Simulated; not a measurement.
## InP: convergence with k mesh

Input of the first run (k mesh 3 × 3 × 3); the others differ in this setting and in those tied to it:

File input.yaml:

```yaml
crystal:
  lattice:
    - [0.0, 2.9305, 2.9305]
    - [2.9305, 0.0, 2.9305]
    - [2.9305, 2.9305, 0.0]
  atoms:
    - { symbol: In, position: [0.007649, -0.008311, -0.011907] }
    - { symbol: P, position: [0.755472, 0.745867, 0.765181] }
hamiltonian:
  xc: r2scan
  pseudopotentials: { kind: paw }
kpoints:
  mp_grid: { grid: [3, 3, 3] }
scf:
  occupations: { method: fermi_dirac, width: 0.1 }
output:
  forces: true
  stress: true
  eigenvalues: true
```

Potentials or basis: built-in PAW.

Command:

```console
$ dft run input.yaml --threads 2 --pin off --max-ram 5632MiB --backend cpu --events-out ev --progress --plain --runs-dir out
```

The cell isn't the ideal one: atoms moved at random, drawn with an rms of 0.05 Å.

Hardware: 2 threads of Intel(R) Xeon(R) Processor @ 2.50GHz (Skylake/Cascade Lake), on a shared host.

```
      k mesh  energy less the tightest run, at zero smearing (meV/atom)  pressure (GPa)  largest force (eV/Å)  gap on the mesh (eV)  SCF cycles  CPU time (s)  peak memory (GiB)
   3 × 3 × 3                                                     190.34            2.93                 1.052                 0.947           6           9.7               0.46
   4 × 4 × 4                                                      50.74            2.26                 1.038                 0.969           6            14                0.5
   5 × 5 × 5                                                      15.56            2.09                 1.033                 0.976           6            20               0.54
   6 × 6 × 6                                                       5.31            2.06                 1.031                 0.979           6            31               0.57
   7 × 7 × 7                                                       1.97            2.05                 1.030                 0.980           6            44               0.63
   9 × 9 × 9                                                       0.32            2.05                 1.030                 0.981           6            81               0.79
11 × 11 × 11                                                       0.05            2.05                 1.030                 0.981           6           150                  1
13 × 13 × 13                                                       0.00            2.06                 1.030                 0.981           6           260                1.4
```

Against the tightest run, the energy stays within 1 meV/atom from 9 × 9 × 9 on; the pressure stays within 0.1 GPa from 5 × 5 × 5 on; the largest force stays within 0.005 eV/Å from 5 × 5 × 5 on; the gap on the mesh stays within 0.01 eV from 5 × 5 × 5 on. Meshes of other sizes hit other points, so gaps and Fermi surfaces needn't settle smoothly. The tightest run that finished is the yardstick and may itself not be fully converged.

Caveat, for the tightest run too: odd divisions of the mesh miss points on the zone boundary, where band edges often lie, so the gap on the mesh can be too wide; spin-orbit coupling is left out, which moves the levels of the heavy elements; the PAW data sets come from PBE, with cores solved anew for the run's functional, which leaves a small shift of forces and pressure.
